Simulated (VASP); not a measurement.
# Cr (Im-3m) in VASP: further runs, part 2 of 2

VASP 6.6.1.

### 5 Equation of state, PBEsol, collinear spin, ferromagnetic start, 13.35 Å³/atom (volume scaled by 1.02)

Input file INCAR:

```
  ALGO = Normal
  EDIFF = 1E-7
  ENCUT = 520
  GGA = PS
  ISIF = 2
  ISMEAR = -1
  ISPIN = 2
  LASPH = True
  LCHARG = False
  LMAXMIX = 4
  LORBIT = 11
  LREAL = False
  LWAVE = False
  MAGMOM = 3
  NBANDS = 16
  NELM = 120
  PREC = Accurate
  SIGMA = 0.05
```

Input file KPOINTS:

```
k-points
0
Gamma
  12 12 12
```

Input file POSCAR:

```
Cr
1.0
   -1.4942807567      1.4942807567      1.4942807567
    1.4942807567     -1.4942807567      1.4942807567
    1.4942807567      1.4942807567     -1.4942807567
Cr
1
Direct
    0.0000000000      0.0000000000      0.0000000000
```

Run with:

```
> cat potpaw_PBE.64/Cr_pv/POTCAR > POTCAR
> mpirun -np 1 vasp_std > vasp.out
```

Run time: 17 s. Hardware: 1 thread of AMD EPYC 9R45 (Zen 5), shared host; peak memory 0.11 GiB.

It converged, with:

* Free energy: -9.9623 eV
* Pressure: -34.9 GPa
* Band gap on the k mesh: none (metal or under the smearing width)
* Net moment: 0.00 μB per cell
* Valence electrons inside the program's atomic spheres: Cr 10.78

Caveat: the starting moments collapsed, and a magnetic state may lie lower; the cell as given lies far from equilibrium; the potentials were made for another functional, which shifts forces and pressure.

### 6 Equation of state, PBEsol, collinear spin, ferromagnetic start, 13.61 Å³/atom (volume scaled by 1.04)

INCAR is that of step 5.

KPOINTS is that of step 5.

Input file POSCAR:

```
Cr
1.0
   -1.5039841504      1.5039841504      1.5039841504
    1.5039841504     -1.5039841504      1.5039841504
    1.5039841504      1.5039841504     -1.5039841504
Cr
1
Direct
    0.0000000000      0.0000000000      0.0000000000
```

Potentials or basis: VASP PAW PBE potentials, release 64 (Cr_pv).

Run with:

```
> cat potpaw_PBE.64/Cr_pv/POTCAR > POTCAR
> mpirun -np 1 vasp_std > vasp.out
```

Run time: 17 s. Hardware: 1 thread of AMD EPYC 9R45 (Zen 5), shared host; peak memory 0.11 GiB.

Results (log left out):

```yaml
Free_energy: -9.9036 eV
Pressure: -37.0 GPa
Band_gap_on_the_k_mesh: none (metal or under the smearing width)
Net_moment: 0.00 μB per cell
Valence_electrons_inside_the_program's_atomic_spheres: Cr 10.75
```

Caveat: the starting moments collapsed, and a magnetic state may lie lower; the cell as given lies far from equilibrium; the potentials were made for another functional, which shifts forces and pressure.

### 7 Equation of state, PBEsol, collinear spin, ferromagnetic start, 13.87 Å³/atom (volume scaled by 1.06)

INCAR is that of step 6.

KPOINTS is that of step 6.

Input file POSCAR:

```
Cr
1.0
   -1.5135639255      1.5135639255      1.5135639255
    1.5135639255     -1.5135639255      1.5135639255
    1.5135639255      1.5135639255     -1.5135639255
Cr
1
Direct
    0.0000000000      0.0000000000      0.0000000000
```

Run with:

```
> cat potpaw_PBE.64/Cr_pv/POTCAR > POTCAR
> mpirun -np 1 vasp_std > vasp.out
```

Wall time 18 s (1 thread of AMD EPYC 9R45 (Zen 5), shared host); peak memory 0.11 GiB.

It converged, with:

```yaml
Free_energy: -9.8418 eV
Pressure: -38.8 GPa
Band_gap_on_the_k_mesh: none (metal or under the smearing width)
Net_moment: 0.00 μB per cell
Valence_electrons_inside_the_program's_atomic_spheres: Cr 10.72
```

Caveat: the starting moments collapsed, and a magnetic state may lie lower; the cell as given lies far from equilibrium; the potentials were made for another functional, which shifts forces and pressure.

### 8 Equation of state, PBEsol, collinear spin, ferromagnetic start

No new run: the results of the series are fitted here.

Results:

```yaml
Equilibrium_volume: "11.12 Å³/atom (rough: see the caveat)"
Bulk_modulus: 287 GPa (rough)
```

Energy against volume, from the lowest point:
| volume (Å³/atom) | energy (meV/atom) |
| --- | --- |
| 12.299 | 0.00 |
| 12.561 | 40.66 |
| 12.823 | 86.75 |
| 13.084 | 137.59 |
| 13.346 | 192.60 |
| 13.608 | 251.26 |
| 13.870 | 313.09 |

Caveat: the minimum lies near or beyond the end of the volumes run; the PAW data sets were made with another functional, which shifts forces and pressure a little.

### 9 Equation of state, PBE, collinear spin, ferromagnetic start, 12.30 Å³/atom (volume scaled by 0.94)

Input file INCAR:

```
SYSTEM = Cr
  PREC = Accurate
  ENCUT = 520
  EDIFF = 1E-7
  ISMEAR = -1
  SIGMA = 0.05
  LREAL = .False.
  LASPH = .True.
  NELM = 120
  ALGO = Normal
  ISIF = 2
  LWAVE = .False.
  LCHARG = .False.
  ISPIN = 2
  MAGMOM = 3
  LORBIT = 11
  LMAXMIX = 4
  GGA = PE
  NBANDS = 16
```

Input file KPOINTS:

```
Automatic mesh
0
Gamma
  12 12 12
  0 0 0
```

Input file POSCAR:

```
Cr
1.0
   -1.4541462833      1.4541462833      1.4541462833
    1.4541462833     -1.4541462833      1.4541462833
    1.4541462833      1.4541462833     -1.4541462833
Cr
1
Direct
    0.0000000000      0.0000000000      0.0000000000
```

Potentials or basis: VASP PAW PBE potentials, release 64 (Cr_pv).

Run with:

```
> cat potpaw_PBE.64/Cr_pv/POTCAR > POTCAR
> mpirun -np 1 vasp_std > vasp.out
```

It took 34 s on 1 thread of Intel Xeon Platinum 8488C (Sapphire Rapids), shared host; peak memory 0.14 GiB.

It converged, with:

- Free energy: -9.4836 eV
- Pressure: -14.8 GPa
- Band gap on the k mesh: none (metal or under the smearing width)
- Net moment: 0.00 μB per cell
- Valence electrons inside the program's atomic spheres: Cr 10.93

Caveat: the starting moments collapsed, and a magnetic state may lie lower.

### 10 Equation of state, PBE, collinear spin, ferromagnetic start, 12.56 Å³/atom (volume scaled by 0.96)

Input file INCAR:

```
  PREC = Accurate
  ENCUT = 520
  EDIFF = 1E-7
  ISMEAR = -1
  SIGMA = 0.05
  LREAL = False
  LASPH = True
  NELM = 150
  ALGO = Normal
  ISIF = 2
  LWAVE = False
  LCHARG = False
  ISPIN = 2
  MAGMOM = 3
  LORBIT = 11
  LMAXMIX = 4
  GGA = PE
  NBANDS = 16
```

Input file KPOINTS:

```
Automatic mesh
0
Gamma
  12 12 12
```

Input file POSCAR:

```
Cr
1.0
   -1.4643870875      1.4643870875      1.4643870875
    1.4643870875     -1.4643870875      1.4643870875
    1.4643870875      1.4643870875     -1.4643870875
Cr
1
Direct
    0.0000000000      0.0000000000      0.0000000000
```

Run with:

```
> cat potpaw_PBE.64/Cr_pv/POTCAR > POTCAR
> mpirun -np 1 vasp_std > vasp.out
```

Wall time 29 s (1 thread of Intel Xeon Platinum 8488C (Sapphire Rapids), shared host); peak memory 0.14 GiB.

Results (log left out):

- Free energy: -9.4563 eV
- Pressure: -18.7 GPa
- Band gap on the k mesh: none (metal or under the smearing width)
- Net moment: 0.00 μB per cell
- Valence electrons inside the program's atomic spheres: Cr 10.89

Caveat: the starting moments collapsed, and a magnetic state may lie lower.

### 11 Equation of state, PBE, collinear spin, ferromagnetic start, 12.82 Å³/atom (volume scaled by 0.98)

Input file INCAR:

```
SYSTEM = Cr
  PREC = Accurate
  ENCUT = 520
  EDIFF = 1E-7
  ISMEAR = -1
  SIGMA = 0.05
  LREAL = .False.
  LASPH = .True.
  NELM = 100
  ALGO = Normal
  ISIF = 2
  LWAVE = .False.
  LCHARG = .False.
  ISPIN = 2
  MAGMOM = 3
  LORBIT = 11
  LMAXMIX = 4
  GGA = PE
  NBANDS = 16
```

Input file KPOINTS:

```
Automatic mesh
0
Gamma
  12 12 12
  0 0 0
```

Input file POSCAR:

```
Cr
1.0
   -1.4744866279      1.4744866279      1.4744866279
    1.4744866279     -1.4744866279      1.4744866279
    1.4744866279      1.4744866279     -1.4744866279
Cr
1
Direct
    0.0000000000      0.0000000000      0.0000000000
```

Run with:

```
> cat potpaw_PBE.64/Cr_pv/POTCAR > POTCAR
> mpirun -np 1 vasp_std > vasp.out
```

Wall time 32 s (1 thread of Intel Xeon Platinum 8488C (Sapphire Rapids), shared host); peak memory 0.14 GiB.

It converged, with:

| Quantity | Value |
| --- | --- |
| Free energy | -9.4231 eV |
| Pressure | -22.1 GPa |
| Band gap on the k mesh | none (metal or under the smearing width) |
| Net moment | 0.00 μB per cell |
| Valence electrons inside the program's atomic spheres | Cr 10.85 |

Caveat: the starting moments collapsed, and a magnetic state may lie lower.

### 12 Equation of state, PBE, collinear spin, ferromagnetic start, 13.35 Å³/atom (volume scaled by 1.02)

Input file INCAR:

```
PREC = Accurate ; ENCUT = 520
EDIFF = 1E-7 ; ISMEAR = -1
SIGMA = 0.05 ; LREAL = F
LASPH = T ; NELM = 100
ALGO = Normal ; ISIF = 2
LWAVE = F ; LCHARG = F
ISPIN = 2 ; MAGMOM = 3
LORBIT = 11 ; LMAXMIX = 4
GGA = PE ; NBANDS = 16
```

Input file KPOINTS:

```
regular mesh
0
Gamma
  12 12 12
```

Input file POSCAR:

```
Cr
1.0
   -1.4942807567      1.4942807567      1.4942807567
    1.4942807567     -1.4942807567      1.4942807567
    1.4942807567      1.4942807567     -1.4942807567
Cr
1
Direct
    0.0000000000      0.0000000000      0.0000000000
```

Potentials or basis: VASP PAW PBE potentials, release 64 (Cr_pv).

Run with:

```
> cat potpaw_PBE.64/Cr_pv/POTCAR > POTCAR
> mpirun -np 1 vasp_std > vasp.out
```

Run time: 26 s. Hardware: 1 thread of Intel Xeon Platinum 8488C (Sapphire Rapids), shared host; peak memory 0.14 GiB.

The run converged. Its results:

* Free energy: -9.3416 eV
* Pressure: -27.7 GPa
* Band gap on the k mesh: none (metal or under the smearing width)
* Net moment: 0.00 μB per cell
* Valence electrons inside the program's atomic spheres: Cr 10.78

Caveat: the starting moments collapsed, and a magnetic state may lie lower.

### 13 Equation of state, PBE, collinear spin, ferromagnetic start, 13.61 Å³/atom (volume scaled by 1.04)

Input file INCAR:

```
SYSTEM = Cr
  PREC = Accurate
  ENCUT = 520
  EDIFF = 1E-7
  ISMEAR = -1
  SIGMA = 0.05
  LREAL = .FALSE.
  LASPH = .TRUE.
  NELM = 150
  ALGO = Normal
  ISIF = 2
  LWAVE = .FALSE.
  LCHARG = .FALSE.
  ISPIN = 2
  MAGMOM = 3
  LORBIT = 11
  LMAXMIX = 4
  GGA = PE
  NBANDS = 16
```

Input file KPOINTS:

```
regular mesh
0
G
  12 12 12
  0 0 0
```

Input file POSCAR:

```
Cr
1.0
   -1.5039841504      1.5039841504      1.5039841504
    1.5039841504     -1.5039841504      1.5039841504
    1.5039841504      1.5039841504     -1.5039841504
Cr
1
Direct
    0.0000000000      0.0000000000      0.0000000000
```

Run with:

```
> cat potpaw_PBE.64/Cr_pv/POTCAR > POTCAR
> mpirun -np 1 vasp_std > vasp.out
```

It took 29 s on 1 thread of Intel Xeon Platinum 8488C (Sapphire Rapids), shared host; peak memory 0.14 GiB.

It converged, with:

| Property | Result |
| --- | --- |
| Free energy | -9.2945 eV |
| Pressure | -30.0 GPa |
| Band gap on the k mesh | none (metal or under the smearing width) |
| Net moment | 0.00 μB per cell |
| Valence electrons inside the program's atomic spheres | Cr 10.75 |

Caveat: the starting moments collapsed, and a magnetic state may lie lower; the cell as given lies far from equilibrium.

### 14 Equation of state, PBE, collinear spin, ferromagnetic start, 13.87 Å³/atom (volume scaled by 1.06)

Input file INCAR:

```
SYSTEM = Cr
PREC = Accurate ; ENCUT = 520
EDIFF = 1E-7 ; ISMEAR = -1
SIGMA = 0.05 ; LREAL = .False.
LASPH = .True. ; NELM = 120
ALGO = Normal ; ISIF = 2
LWAVE = .False. ; LCHARG = .False.
ISPIN = 2 ; MAGMOM = 3
LORBIT = 11 ; LMAXMIX = 4
GGA = PE ; NBANDS = 16
```

Input file KPOINTS:

```
regular mesh
0
Gamma
  12 12 12
  0 0 0
```

Input file POSCAR:

```
Cr
1.0
   -1.5135639255      1.5135639255      1.5135639255
    1.5135639255     -1.5135639255      1.5135639255
    1.5135639255      1.5135639255     -1.5135639255
Cr
1
Direct
    0.0000000000      0.0000000000      0.0000000000
```

Run with:

```
> cat potpaw_PBE.64/Cr_pv/POTCAR > POTCAR
> mpirun -np 1 vasp_std > vasp.out
```

It took 40 s on 1 thread of Intel Xeon Platinum 8488C (Sapphire Rapids), shared host; peak memory 0.14 GiB.

It converged, with:

```
Free energy                                           : -9.2439 eV
Pressure                                              : -32.1 GPa
Band gap on the k mesh                                : none (metal or under the smearing width)
Net moment                                            : 0.00 μB per cell
Valence electrons inside the program's atomic spheres : Cr 10.72
```

Caveat: the starting moments collapsed, and a magnetic state may lie lower; the cell as given lies far from equilibrium.

### 15 Equation of state, PBE, collinear spin, ferromagnetic start

Potentials or basis: VASP PAW PBE potentials, release 64 (Cr_pv).

This step only gathers the single runs of the series.

Results:

```yaml
Equilibrium_volume: "11.52 Å³/atom (rough: see the caveat)"
Bulk_modulus: 261 GPa (rough)
```

Energy against volume, from the lowest point:
| volume (Å³/atom) | energy (meV/atom) |
| --- | --- |
| 12.299 | 0.00 |
| 12.561 | 27.28 |
| 12.823 | 60.49 |
| 13.084 | 98.91 |
| 13.346 | 141.95 |
| 13.608 | 189.05 |
| 13.870 | 239.71 |

Caveat: the minimum lies near or beyond the end of the volumes run.
